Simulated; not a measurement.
## From MnGe to MnSi

All numbers below come from DFT PBE, scalar-relativistic, plane waves, PAW. Settings: cutoff 420 eV, Γ-centred meshes spaced at most about 0.3 Å⁻¹, and about 0.25 Å⁻¹ or finer for metals (2π included), Gaussian smearing. Spin is collinear.

Formation energies are uncorrected and refer to the elements' standard structures at the same level.

MnGe in the FeSi (B20) type (P2_13 (No. 198); Materials Project) has a = 4.758 Å, 13.46 Å³/atom, shortest distance 2.42 Å (Mn–Ge), formation energy -0.10 eV/atom, no gap on its mesh, parallel moments up to 2.1 μB:

```cif
data_structure
_symmetry_space_group_name_H-M 'P2_13'
_symmetry_Int_Tables_number 198
_cell_length_a 4.7577
_cell_length_b 4.7577
_cell_length_c 4.7577
_cell_angle_alpha 90.000
_cell_angle_beta 90.000
_cell_angle_gamma 90.000
_cell_volume 107.69
loop_
_atom_site_label
_atom_site_type_symbol
_atom_site_symmetry_multiplicity
_atom_site_Wyckoff_symbol
_atom_site_fract_x
_atom_site_fract_y
_atom_site_fract_z
_atom_site_occupancy
Mn1 Mn 4 a 0.63652 0.13652 0.36348 1
Ge1 Ge 4 a 0.34296 0.84296 0.65704 1
```

Question: Predict cell, gap and energy of MnSi in the same type.

Answer: MnSi (COD) has a = 4.518 Å, 11.53 Å³/atom, shortest distance 2.28 Å (Mn–Si), formation energy -0.45 eV/atom, no gap on its mesh, parallel moments up to 1.0 μB. The volume per atom changes by -14.4 % and the formation energy by -0.35 eV/atom (from unrounded values). The covalent radius goes from 1.20 Å (Ge) to 1.11 Å (Si), a change of -0.09 Å, and the nearest contact of that site goes from 2.42 Å (Ge–Mn) to 2.28 Å (Si–Mn); the electronegativity goes from 2.01 to 1.90.

Space group P2_13 (No. 198). a = 4.518 Å, b = 4.518 Å, c = 4.518 Å, α = 90.00°, β = 90.00°, γ = 90.00°
| atom | site | symmetry | x | y | z |
| --- | --- | --- | --- | --- | --- |
| Mn | 4a | .3. | 0.1364 | 0.1364 | 0.1364 |
| Si | 4a | .3. | 0.8452 | 0.8452 | 0.8452 |

The magnetic state reached may not be the lowest. A negative formation energy doesn't yet make a cell stable against other compositions. Some candidate types were left out of the draw beforehand, so a known form may be missing.
